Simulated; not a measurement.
Input of a run:

input.yaml

```yaml
crystal:
  lattice:
    - [2.3988000139, 1.3849478338, 4.4627087]
    - [-2.3988000139, 1.3849478338, 4.4627087]
    - [0.0, -2.7698956675, 4.4627087]
  atoms:
    - { symbol: Al, position: [0.69319815, 0.69319815, 0.69319815] }
    - { symbol: Al, position: [0.30680185, 0.30680185, 0.30680185] }
    - { symbol: Al, position: [0.5, 0.5, 0.5] }
    - { symbol: Al, position: [0.0, 0.0, 0.0] }
    - { symbol: O, position: [0.10797252, 0.39603771, 0.72036147] }
    - { symbol: O, position: [0.27963853, 0.89202748, 0.60396229] }
    - { symbol: O, position: [0.60396229, 0.27963853, 0.89202748] }
    - { symbol: O, position: [0.39603771, 0.72036147, 0.10797252] }
    - { symbol: O, position: [0.72036147, 0.10797252, 0.39603771] }
    - { symbol: O, position: [0.89202748, 0.60396229, 0.27963853] }
hamiltonian:
  xc: revpbe
  pseudopotentials: { kind: paw }
  dispersion: d4
kpoints:
  mp_grid: { grid: [5, 5, 5] }
scf:
  occupations: { method: fermi_dirac, width: 0.05 }
output:
  forces: true
  stress: true
  eigenvalues: true
relax:
  f_tol: 0.01
  max_steps: 40
  cell: { stress_tol: 0.05 }
```

Potentials or basis: built-in PAW.

Command:

```sh
$ dft run input.yaml --threads 4 --pin off --max-ram 11264MiB --backend cpu --events-out ev --progress --plain --runs-dir out
```

Predict the band gap on the k mesh.

6.06 eV, direct.

Predict the relaxed cell.

a = 5.250 Å, b = 5.250 Å, c = 5.250 Å, α = 54.53°, β = 54.53°, γ = 54.53°.

Final structure:
```
CELL_PARAMETERS angstrom
2.40504 1.38855 4.45556
-2.40504 1.38855 4.45556
0.00000 -2.77711 4.45556
ATOMIC_POSITIONS crystal
Al 0.69448 0.69448 0.69448
Al 0.30552 0.30552 0.30552
Al 0.50000 0.50000 0.50000
Al 0.00000 0.00000 0.00000
O 0.10775 0.39636 0.72345
O 0.27655 0.89225 0.60364
O 0.60364 0.27655 0.89225
O 0.39636 0.72345 0.10775
O 0.72345 0.10775 0.39636
O 0.89225 0.60364 0.27655
```

Caveat: odd divisions of the mesh miss points on the zone boundary, where band edges often lie, so the gap on the mesh can be too wide; the plane-wave basis is chosen anew once the cell has moved, so the energies of steps on either side of that aren't comparable. A hybrid or GW would open this gap; revPBE tends to underestimate it.

Time and hardware: a run of the revPBE+D4 cell relaxation behind this (10 atoms in its input) took 16 s of wall time on 4 threads of AMD EPYC 7R43 (Zen 3), with a peak memory of 0.43 GiB. The host was shared with other jobs. The program was a development build.
